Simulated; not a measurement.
# TaSeS (P3m1): one cell, many starting occupations (series 2), part 2 of 2

Task: map the metastable states of TaSeS (P3m1) by varying the start. Cell and atoms stay fixed.

DFT PBE+U (U = 5 eV, J = 0.5 eV on Ta d), plane waves, PAW, no spin–orbit coupling unless a run says so. Earlier steps stand in the parts before.

## (5) Random orbitals: fully mixed, one electron more

Input file input.yaml:

```yaml
crystal:
  lattice:
    - [3.43332823, 0.0, 0.0]
    - [-1.71666411, 2.97334946, 0.0]
    - [0.0, 0.0, 6.39995085]
  atoms:
    - { symbol: S, position: [0.3333333333, 0.6666666667, 0.245495] }
    - { symbol: Se, position: [0.6666666667, 0.3333333333, 0.743908] }
    - { symbol: Ta, position: [0.0, 0.0, 0.010597], spin: 2.0 }
basis:
  ecutwfc: 420
  ecutrho_ratio: 4
kpoints:
  mp_grid: { grid: [6, 6, 3] }
hamiltonian:
  xc: pbe
  hubbard:
    sites:
      - { site: 2, l: d, u: 5.0, j: 0.5, starting_ns: [{ spin: up, occupation_matrix: s2up }, { spin: down, occupation_matrix: s2down }] }
    occupation_matrices:
      s2up:
        matrix:
          - [0.4098, -0.06927, 0.06452, -0.04871, 0.45501]
          - [-0.06927, 0.80312, -0.34473, 0.00758, 0.08363]
          - [0.06452, -0.34473, 0.17476, -0.0076, 0.0042]
          - [-0.04871, 0.00758, -0.0076, 0.02609, -0.05709]
          - [0.45501, 0.08363, 0.0042, -0.05709, 0.58623]
      s2down:
        matrix:
          - [0.02, 0.0, 0.0, 0.0, 0.0]
          - [0.0, 0.02, 0.0, 0.0, 0.0]
          - [0.0, 0.0, 0.02, 0.0, 0.0]
          - [0.0, 0.0, 0.0, 0.02, 0.0]
          - [0.0, 0.0, 0.0, 0.0, 0.02]
    ns_hold: { iters: 5 }
scf:
  occupations: { method: gaussian, width: 0.05 }
  lower_state_search: "off"
  max_iter: 150
output:
  forces: true
  stress: true
  eigenvalues: true
  populations: true
  hubbard: { sites: [{ site: 2, l: d }] }
magnetization:
  spin_polarized: true
```

The typed matrices are held for 5 cycles.

On the command line:

```bash
$ dft run input.yaml --threads 2 --pin off --max-ram 3072MiB --backend cpu --events-out ev --progress --plain --runs-dir out
```

Standard output (excerpt; [...] marks lines left out):

```text
Warning: crystal.symmetry: narrowed to the stabiliser of the occupation matrices — unitary ops 6 → 1; lowered by the specified shell (site 2, l: d); largest admitted image defect 4.4e-16, smallest excluded 3.7e-1 — at a splitting's scale: the group the occupation matrices' own texture admits
Warning: RAYON_NUM_THREADS=2 ignored (pool sized by the plan → 2); use --threads N
S: projections on atomic orbitals take those of the free atom [Ne] 3s2 3p4, of charge +0.00 (hamiltonian.pseudopotentials.projection_atoms); the dataset's partial waves leave at most 1.6e-7 of an orbital's norm unspanned inside its sphere
Se: projections on atomic orbitals take those of the free atom [Ar] 3d10 4s2 4p4, of charge +0.00 (hamiltonian.pseudopotentials.projection_atoms); the dataset's partial waves leave at most 2.3e-6 of an orbital's norm unspanned inside its sphere
Ta: projections on atomic orbitals take those of the free atom [Kr 4d10 4f14] 5s2 5p6 5d3 6s2, of charge +0.00 (hamiltonian.pseudopotentials.projection_atoms); the dataset's partial waves leave at most 6.0e-5 of an orbital's norm unspanned inside its sphere
[...]
Pseudopotentials: kind: paw
[...]
WARN: hamiltonian.hubbard: on 1 of 2 specified blocks the occupation matrix of this SCF's result fails the test of the specified filling. At site 2 ↑ (sites count from 0 in the list of atoms of the cell that this SCF solves) the least filled combination of the orbitals specified full has [...]
--- Stress (GPa, compression-positive) ---
        6.457768      -0.000038      -0.000003
       -0.000038       6.457709       0.000017
       -0.000003       0.000017       1.246377
  P = ⅓ Tr σ = 4.7206 GPa (47.206 kbar)
--- Band table (eV; the first three rows and the last of 112) ---
[... band rows left out ...]
[...]
Occupation matrices written to <dir>
--- Löwdin populations: 3 sites ---
  site symbol       q [e]    m [muB]
     0      S      6.3045    -0.1021
     1     Se     16.2251    -0.1869
     2     Ta     12.2821     1.2583
  spilling = 0.005379 (of n_electrons = 35.000000)
--- Occupation matrices: 1 shell (run DFT+U table (all-electron-ortho-atomic); ε = 4.39e-3) ---
  Ta2 d_5D: site group C3v (3m)
  Ta2 d_5D up     Tr n = 2.4656  λ = 0.397 0.397 0.512 0.580 0.580  [2× xy 0.33 E(1.00) | z2 1.00 A1(1.00) | 2× xz 0.33 E(1.00)]
  Ta2 d_5D dn     Tr n = 1.2329  λ = 0.142 0.153 0.153 0.393 0.393  [z2 1.00 A1(1.00) | 2× xy 0.33 E(1.00) | 2× xz 0.33 E(1.00)]
  specified occupation → Ta2 d_5D up: matrix, ‖Δ‖_F = 1.0796, Tr Δ = -0.4656, displaced = 1.1938, d_λ = 0.9119; orbital distance = 1.5635
  specified occupation → Ta2 d_5D dn: matrix, ‖Δ‖_F = 0.5729, Tr Δ = -1.1329, displaced = 0.5665, d_λ = 0.5729; orbital distance = 0.0000
  Tr n, λ and their labels are of the run-group-symmetrised matrices; stabiliser: 6 of 12 elements of G0×{1,Θ} (closed), max defect 2.8e-5 at τ = 9.3e-4
```

Run time: 74 s. Hardware: 2 threads of Arm Neoverse V2, shared host; peak memory 0.7 GiB.

Result: no gap, pressure 4.7 GPa, moments in spheres S -0.06; Se -0.12; Ta 0.67 μB, largest force component 0.10 eV/Å, 1 symmetry operation imposed. The program reports that the typed filling wasn't kept.

The shells' filling, with natural orbitals sorted by occupation:

| shell | channel | electrons | over 0.8 | 0.2 to 0.8 | under 0.2 |
| --- | --- | --- | --- | --- | --- |
| Ta 5d (atom 3) | up | 2.47 | 0 | 5 | 0 |
| Ta 5d (atom 3) | down | 1.23 | 0 | 2 | 3 |

## (6) Random orbitals: drawn by pairs, first filling

input.yaml, as its differences from that of step 5:

```diff
@@ -8,3 +8,3 @@
     - { symbol: Se, position: [0.6666666667, 0.3333333333, 0.743908] }
-    - { symbol: Ta, position: [0.0, 0.0, 0.010597], spin: 2.0 }
+    - { symbol: Ta, position: [0.0, 0.0, 0.010597], spin: 1.0 }
 basis:
@@ -22,7 +22,7 @@
         matrix:
-          - [0.4098, -0.06927, 0.06452, -0.04871, 0.45501]
-          - [-0.06927, 0.80312, -0.34473, 0.00758, 0.08363]
-          - [0.06452, -0.34473, 0.17476, -0.0076, 0.0042]
-          - [-0.04871, 0.00758, -0.0076, 0.02609, -0.05709]
-          - [0.45501, 0.08363, 0.0042, -0.05709, 0.58623]
+          - [0.25587, -0.41042, 0.0, 0.0, 0.0]
+          - [-0.41042, 0.73413, 0.0, 0.0, 0.0]
+          - [0.0, 0.0, 0.02, 0.0, 0.0]
+          - [0.0, 0.0, 0.0, 0.02, 0.0]
+          - [0.0, 0.0, 0.0, 0.0, 0.02]
       s2down:
@@ -34,3 +34,3 @@
           - [0.0, 0.0, 0.0, 0.0, 0.02]
-    ns_hold: { iters: 5 }
+    ns_hold: { iters: 12 }
 scf:
```

The typed matrices are held for 12 cycles.

On the command line:

```bash
$ dft run input.yaml --threads 2 --pin off --max-ram 3072MiB --backend cpu --events-out ev --progress --plain --runs-dir out
```

Standard output (excerpt; [...] marks lines left out):

```text
Warning: crystal.symmetry: narrowed to the stabiliser of the occupation matrices — unitary ops 6 → 1; lowered by the specified shell (site 2, l: d); largest admitted image defect 2.2e-16, smallest excluded 5.4e-1 — at a splitting's scale: the group the occupation matrices' own texture admits
Warning: RAYON_NUM_THREADS=2 ignored (pool sized by the plan → 2); use --threads N
S: projections on atomic orbitals take those of the free atom [Ne] 3s2 3p4, of charge +0.00 (hamiltonian.pseudopotentials.projection_atoms); the dataset's partial waves leave at most 1.6e-7 of an orbital's norm unspanned inside its sphere
Se: projections on atomic orbitals take those of the free atom [Ar] 3d10 4s2 4p4, of charge +0.00 (hamiltonian.pseudopotentials.projection_atoms); the dataset's partial waves leave at most 2.3e-6 of an orbital's norm unspanned inside its sphere
Ta: projections on atomic orbitals take those of the free atom [Kr 4d10 4f14] 5s2 5p6 5d3 6s2, of charge +0.00 (hamiltonian.pseudopotentials.projection_atoms); the dataset's partial waves leave at most 6.0e-5 of an orbital's norm unspanned inside its sphere
[...]
Pseudopotentials: kind: paw
[...]
WARN: hamiltonian.hubbard: on 1 of 2 specified blocks the occupation matrix of this SCF's result fails the test of the specified filling. At site 2 ↑ (sites count from 0 in the list of atoms of the cell that this SCF solves) the least filled combination of the orbitals specified full has [...]
--- Stress (GPa, compression-positive) ---
        6.457573       0.000272       0.000076
        0.000271       6.457818      -0.000163
        0.000078      -0.000163       1.246302
  P = ⅓ Tr σ = 4.7206 GPa (47.206 kbar)
--- Band table (eV; the first three rows and the last of 112) ---
[... band rows left out ...]
[...]
Occupation matrices written to <dir>
--- Löwdin populations: 3 sites ---
  site symbol       q [e]    m [muB]
     0      S      6.3045    -0.1021
     1     Se     16.2251    -0.1869
     2     Ta     12.2821     1.2583
  spilling = 0.005379 (of n_electrons = 35.000000)
--- Occupation matrices: 1 shell (run DFT+U table (all-electron-ortho-atomic); ε = 3.32e-3) ---
  Ta2 d_5D: site group C3v (3m)
  Ta2 d_5D up     Tr n = 2.4656  λ = 0.397 0.397 0.512 0.579 0.580  [2× x2-y2 0.33 E(1.00) | z2 1.00 A1(1.00) | 2× yz 0.33 E(1.00)]
  Ta2 d_5D dn     Tr n = 1.2329  λ = 0.142 0.153 0.153 0.393 0.393  [z2 1.00 A1(1.00) | 2× x2-y2 0.33 E(1.00) | 2× yz 0.33 E(1.00)]
  specified occupation → Ta2 d_5D up: matrix, ‖Δ‖_F = 1.0556, Tr Δ = -1.4156, displaced = 1.1688, d_λ = 0.9960; orbital distance = 1.0042
  specified occupation → Ta2 d_5D dn: matrix, ‖Δ‖_F = 0.5729, Tr Δ = -1.1329, displaced = 0.5665, d_λ = 0.5729; orbital distance = 0.0000
  Tr n, λ and their labels are of the run-group-symmetrised matrices; stabiliser: 6 of 12 elements of G0×{1,Θ} (closed), max defect 1.9e-4 at τ = 7.0e-4
```

It took 59 s on 2 threads of Arm Neoverse V2, shared host; peak memory 0.52 GiB.

Result: no gap, pressure 4.7 GPa, moments in spheres S -0.06; Se -0.12; Ta 0.67 μB, largest force component 0.10 eV/Å, 1 symmetry operation imposed. The program reports that the typed filling wasn't kept.

How the shells are filled (orbitals counted by the eigenvalues of the occupation matrices):

| shell | channel | electrons | over 0.8 | 0.2 to 0.8 | under 0.2 |
| --- | --- | --- | --- | --- | --- |
| Ta 5d (atom 3) | up | 2.47 | 0 | 5 | 0 |
| Ta 5d (atom 3) | down | 1.23 | 0 | 2 | 3 |

## (7) All runs side by side

What follows sums up all 2 parts.

Energies count from the lowest free state and have the smearing extrapolated to zero.

| start | energy (meV/atom) | gap (eV) | pressure (GPa) | largest moment (μB) | SCF cycles | time |
| --- | --- | --- | --- | --- | --- | --- |
| from atoms, symmetry kept, no search (earlier series) | 0.0 | metal | 4.7 | 0.67 | 18 | 5.8 s |
| random orbitals: single harmonics, first filling | 0.0 | metal | 4.7 | 0.67 | 46 | 34 s |
| random orbitals: drawn by pairs, first filling | 0.0 | metal | 4.7 | 0.67 | 47 | 59 s |
| random orbitals: fully mixed, one electron more | 0.0 | metal | 4.7 | 0.67 | 43 | 74 s |
| random orbitals: fully mixed, first filling | 0.0 | metal | 4.7 | 0.67 | 54 | 87 s |
| random orbitals: single harmonics, second filling | 6.4 | 0.23 | 5.6 | 0.62 | 26 | 8.2 s |

The 6 free runs end at 2 energies more than 1 meV/atom apart (states closer than that can still differ), spread over 6 meV/atom; the lowest came from «from atoms, symmetry kept, no search (earlier series)» and 4 more starts. Their gaps on the mesh range from zero to 0.23 eV, so the gap depends on the state reached. So large a U on a 4d or 5d shell is far over usual values; moments found here can be its artefacts. The lowest state found need not be the ground state, and the geometry wasn't relaxed for any of them. Spin–orbit coupling is left out.
